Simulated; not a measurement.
Crystal: MgZnO2.

```
Zn Mg O
1.0
     3.30570    0.00000    0.00000
    -1.65285    2.86282    0.00000
     0.00000    0.00000    5.20910
Zn Mg O
1 1 2
Cartesian
  1.6529 0.9543 0.0166
  0.0000 1.9085 2.5876
  1.6529 0.9543 2.0281
  0.0000 1.9085 4.5982
```

The cell comes from a database or a generator and needn't be the stable form of this composition.

A run of the program on this cell left the log below. Logs are shortened: lines on timing, memory, paths and dates and some standing lists are left out, and cuts for length are marked.

```text
Warning: RAYON_NUM_THREADS=2 ignored (pool sized by the plan → 2); use --threads N
LAPW: plane waves up to 10.343 Å⁻¹, error target 2.0e-3 eV per atom; small_component_spin mean_spin; O in spheres of 0.872 Å, 8 of its electrons in bands, Dirac shells []; Mg in spheres of 1.057 Å, 10 of its electrons in bands, Dirac shells []; Zn in spheres of 1.077 Å, 20 of its electrons in bands, Dirac shells [] (how accurate: hamiltonian.pseudopotentials.lapw.basis_error, Limitations)
Engine: dft, x86_64-unknown-linux-gnu
Pseudopotentials: kind: all_electron
Pseudopotential: Zn, LAPW, valence charge 20, lapw/all_electron/scalar/gaussian/Zn, Koelling and Harmon's equation, gaussian nucleus
Pseudopotential: Mg, LAPW, valence charge 10, lapw/all_electron/scalar/gaussian/Mg, Koelling and Harmon's equation, gaussian nucleus
Pseudopotential: O, LAPW, valence charge 8, lapw/all_electron/scalar/gaussian/O, Koelling and Harmon's equation, gaussian nucleus
Functional definition: PBE
  parameter kappa = 0.804
  parameter beta = 0.06672455060314922
  exchange = pbe_x(kappa = kappa, mu = beta*pi^2/3)
  correlation = pbe_c(beta = beta)
Crystal: 4 atoms, lattice volume = 49.297 Å³
Basis set: ecut = 407.5852363634085 eV, 953 PW (Γ), exchange–correlation at level 2
Bands: 28, of which v1, the nominal top of the filled ones, is band 23 counted from 1 (22 counted from 0)
Symmetry: 6 space group operations
k-points: 50 of 405 (time reversal used)
Non-local potential: Zn, projectors of the file, none
Non-local potential: Mg, projectors of the file, none
Non-local potential: O, projectors of the file, none
Initial density: superposition of atomic densities (chi_scale 0.1, normalization cell, long waves kept (reshape's long-wave potential 0.12 eV rms))
[... 128 lines left out ...]
Fermi energy:    7.524595 eV
--- Per-component energies (eV) ---
  E_band       = -2937.306593
  E_kinetic    = 59323.195327
  E_xc         = -2866.740127
  E_electrostatic = -114880.786525  (all electrons and nuclei)
  E_smearing   = -0.000000  (= −TS)
  E_closure    = 0.000000  (closes the sum)
  E_atoms      = -58403.611342  (free atoms, spherical and without spin; not in F)
  Σ components = -58424.331325   (vs F -58424.331325, Δ=0.00e0)
  Basis errors (estimates in eV, not in F): energy 6.9e-4 per atom: plane waves 6.1e-4 (3.7e-4 summed), levels above the bands 1.2e-96, relativity 9.9e-8, radial functions 8.7e-5, core shells 2.3e-9; eigenvalues (radial functions only) 1.5e-5; not estimated: angular momenta, meshes, grids; target (lapw.basis_error) 2.0e-3; muffin-tin radii O 0.872 Å, Mg 1.057 Å, Zn 1.077 Å
--- Forces (eV/Å), atoms counted from 1 ---
  atom   1  Zn    -0.00000000    -0.00000000     0.03224393
  atom   2  Mg    -0.00000000    -0.00000000    -0.00439632
  atom   3  O      0.00000000     0.00000000    -0.02710141
  atom   4  O      0.00000000     0.00000000    -0.00074869
  max |Σ_I F_I| component: 2.49e-6 eV/Å
--- Band table (eV; the first three rows and the last of 50) ---
  k-point 0: bands = ["-497.6429", "-497.1233", "-116.4759", "-70.6686", "-70.6609", "-70.6609", "-66.0125", "-32.7899", "-32.7616", "-32.7616", "-10.5164", "-9.7446", "1.5327", "1.5327", "1.9023", "2.4241", "2.4706", "2.4706", "5.4003", "5.4003", "6.4116", "6.6042", "6.6042", "8.3351", "13.2786", "15.4190", "19.7564", "19.7564"]
  k-point 1: bands = ["-497.6429", "-497.1233", "-116.4759", "-70.6686", "-70.6609", "-70.6609", "-66.0125", "-32.7900", "-32.7616", "-32.7616", "-10.4615", "-9.8060", "1.5319", "1.5319", "1.7042", "2.4652", "2.4652", "2.7387", "5.4271", "5.4271", "5.9373", "6.5867", "6.5867", "8.9918", "12.7919", "15.9164", "19.6631", "19.6631"]
  k-point 2: bands = ["-497.6429", "-497.1233", "-116.4759", "-70.6686", "-70.6609", "-70.6609", "-66.0125", "-32.7900", "-32.7616", "-32.7616", "-10.3401", "-9.9380", "1.5295", "1.5306", "1.5306", "2.4565", "2.4565", "3.1475", "5.3443", "5.4723", "5.4723", "6.5565", "6.5565", "10.1135", "11.8305", "17.0640", "18.6809", "19.5386"]
  k-point 49: bands = ["-497.6429", "-497.1233", "-116.4758", "-70.6685", "-70.6621", "-70.6619", "-66.0109", "-32.7866", "-32.7828", "-32.7758", "-9.8472", "-9.5351", "1.6948", "1.9040", "2.0401", "2.4434", "2.4989", "2.7673", "3.6182", "4.0790", "4.6576", "5.4723", "5.7697", "14.4349", "14.7495", "14.7930", "15.3997", "15.8559"]
--- Phonons: 8 displaced members + reference (amplitude 0.01 Å, Σ member SCF iterations 69) ---
  symmetry images taken by strict's conditions (phonons.symmetry_images: auto; settled by no image being taken that strict refuses)
  ASR residual: 1.380e-3 → 0.000e0 eV/Å²; symmetrization residual: 5.999e-4 eV/Å²
  largest component of a force at the reference: 3.2e-2 eV/Å
  ASR residual per site (eV/Å²): 9.84e-4 8.96e-4 1.38e-3 8.89e-4
  Γ frequencies (cm⁻¹): 0.00 0.00 0.00 130.34 130.34 301.03 368.96 368.96 418.76 502.73 502.73 506.59
  density of states and harmonic sums: on the 21×21×12 q-mesh, interpolated from the force constants of a 1×1×1 supercell (no non-analytic term)
  largest difference from the sums on the solved wave vectors: F 3.52e-1 eV, S 6.10e-4 and C_V 2.58e-4 eV/K
  zero-point energy: 0.229858 eV/cell   skipped modes (ω ≤ 0): 3   left out of the sums: 4.72e-5 of the cell's modes: C_V's classical limit lies that fraction below 3 k_B per atom; for a crystal, a wire or a layer, F and S can be off by more, and a phonons.interpolated_qmesh denser along its periods is the remedy for the sampling
```

Problem. Write the input and the command behind it.

Solution. Phonons with PBE, no spin polarisation. The files as run (others can give the same):

input.yaml
```yaml
crystal:
  lattice:
    - [3.3057012125, 0.0, 0.0]
    - [-1.6528506062, 2.8628212273, 0.0]
    - [0.0, 0.0, 5.2091]
  atoms:
    - { symbol: Zn, position: [0.6666666667, 0.3333333333, 0.003184] }
    - { symbol: Mg, position: [0.3333333333, 0.6666666667, 0.49674] }
    - { symbol: O, position: [0.6666666667, 0.3333333333, 0.389344] }
    - { symbol: O, position: [0.3333333333, 0.6666666667, 0.882732] }
kpoints:
  mp_grid: { grid: [9, 9, 5] }
scf:
  occupations: { method: fermi_dirac, width: 0.05 }
hamiltonian:
  xc: pbe
  pseudopotentials: { kind: all_electron, lapw: { basis_error: 0.002 } }
output: {}
phonons:
  method: fd
  supercell: [1, 1, 1]
```

Potentials or basis: all-electron LAPW, scalar-relativistic.
Launch:
```sh
$ dft run input.yaml --threads 2 --pin off --max-ram 6144MiB --backend cpu --events-out ev --progress --plain --runs-dir out
```

The PBE phonon run behind this took 9.2 min (wall time) on 2 threads of Intel Xeon at 2.7 GHz, with a peak memory of 0.79 GiB. The host was shared with other jobs. The program was a development build.
